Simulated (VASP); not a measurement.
Runs of VASP 6.6.1 on Sb2Pd. Symmetry: Pa-3, No. 205, cubic system. The conventional cell has a = 6.461 Å, b = 6.461 Å, c = 6.461 Å, α = 90.00°, β = 90.00°, γ = 90.00°. Sb (site symmetry 3) is surrounded by 3 Pd at 2.67 Å and 1 Sb at 2.85 Å. Pd (site symmetry -3) has 6 Sb at 2.67 Å as nearest neighbours. 

| task | level | potentials or basis | spin | cell | cutoff (eV) | k mesh for the DOS | occupations for the DOS | pressure (GPa) | largest force (eV/Å) |
| --- | --- | --- | --- | --- | --- | --- | --- | --- | --- |
| band structure | LDA | VASP PAW LDA potentials, release 64 (Sb, Pd) | off | Pa-3, 22.48 Å³/atom | 520 | - | - | -2.1 | (b) |
| relaxation of cell and atoms | PBEsol | VASP PAW PBE potentials, release 64 (Sb, Pd) | off | relaxed | 600 | - | - | 0.0 | 0.01 |
| band structure | PBEsol | VASP PAW PBE potentials, release 64 (Sb, Pd) | SOC, no magnetisation | Pa-3, 22.48 Å³/atom | 520 | - | - | (a) | - |
| band structure | PBEsol | VASP PAW PBE potentials, release 64 (Sb, Pd) | off | Pa-3, 22.48 Å³/atom | 520 | - | - | 0.0 | - |
| band structure | r2SCAN | VASP PAW PBE potentials, release 64 (Sb, Pd) | off | Pa-3, 22.48 Å³/atom | 520 | - | - | 2.8 | 0.15 |

Alike in all rows: k mesh 6 × 6 × 6; smearing methfessel-paxton 0.1 eV.

Task: Estimate the missing entries.

Result: (a) 0.1; (b) 0.03.

Caveats: the PAW data sets were made with another functional, which shifts forces and pressure a little (some runs).

Wall times with 12 atoms in the input: PBEsol cell relaxation, 2.7 min; PBEsol band structure, 4.7 min; LDA band structure, 4.7 min; r2SCAN band structure, 16 min; PBEsol band structure with spin-orbit coupling, 23 min. They ran on 4 MPI ranks of AMD EPYC 9R45 (Zen 5). Launch command of the longest: `mpirun -np 4 vasp_ncl > vasp.out`. This isn't a like-for-like benchmark. The hosts were shared with other jobs, which can slow a run.
